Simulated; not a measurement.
Ba2CoWO6:

```
CELL_PARAMETERS angstrom
0.00000 4.05399 4.05399
4.05399 0.00000 4.05399
4.05399 4.05399 0.00000
ATOMIC_POSITIONS crystal
W 0.50000 0.50000 0.50000
Ba 0.75000 0.75000 0.75000
Ba 0.25000 0.25000 0.25000
Co 0.00000 0.00000 0.00000
O 0.73750 0.73750 0.26250
O 0.26250 0.26250 0.73750
O 0.73750 0.26250 0.73750
O 0.26250 0.73750 0.73750
O 0.26250 0.73750 0.26250
O 0.73750 0.26250 0.26250
```

Base run:

```yaml
Program: an electronic-structure code
Functional: PBEsol
Potentials_or_basis: built-in PAW
Cutoff: "420 eV (not typed: the program's choice for these potentials)"
k_mesh: 5 × 5 × 5
Occupations: fermi-dirac, width 0.05 eV
Spin: collinear spin, ferromagnetic start
Starting_moments: "[0.0, 0.0, 0.0, 2.5, 0.0, 0.0, 0.0, 0.0, 0.0, 0.0] μB"
Fixed_moment: 2.5 μB
```

Its results: pressure -3.7 GPa; site moments W -0.01; Ba -0.00; Co +2.20; O +0.04 μB; largest force 0.590 eV/Å.

Q: After a change of settings the same cell gave: pressure -5.2 GPa; site moments W -0.00; Ba -0.00; Co +1.43; O +0.01 μB; largest force 0.752 eV/Å. Which change was it?
A. fixed moment from 2.5 μB to 4 μB; moments at the start from [0.0, 0.0, 0.0, 2.5, 0.0, 0.0, 0.0, 0.0, to [0.0, 0.0, 0.0, 4.0, 0.0, 0.0, 0.0, 0.0,
B. fixed moment from 2.5 μB to 3 μB; moments at the start from [0.0, 0.0, 0.0, 2.5, 0.0, 0.0, 0.0, 0.0, to [0.0, 0.0, 0.0, 3.0, 0.0, 0.0, 0.0, 0.0,
C. fixed moment from 2.5 μB to 1.5 μB; moments at the start from [0.0, 0.0, 0.0, 2.5, 0.0, 0.0, 0.0, 0.0, to [0.0, 0.0, 0.0, 1.5, 0.0, 0.0, 0.0, 0.0,
D. fixed moment from 2.5 μB to 0.5 μB; moments at the start from [0.0, 0.0, 0.0, 2.5, 0.0, 0.0, 0.0, 0.0, to [0.0, 0.0, 0.0, 0.5, 0.0, 0.0, 0.0, 0.0,

A: C.

Caveats: the total moment is fixed, so each spin has its own Fermi level; a cell with one magnetic atom can't hold antiferromagnetic order, which such compounds often take; the PAW data sets come from PBE, with cores solved anew for the run's functional, which leaves a small shift of forces and pressure; the thresholds are loose for stress.

Cost: 7 timed runs behind this (PBEsol single point; inputs of 10 atoms) took 4.5 to 5.7 s of wall time each (median 4.9 s), on 4 threads of Arm Neoverse V2. Launch command: `dft run input.yaml --threads 4 --pin off --max-ram 11264MiB --backend cpu --events-out ev --progress --plain --runs-dir out`. The hosts were shared, and the program was a development build.
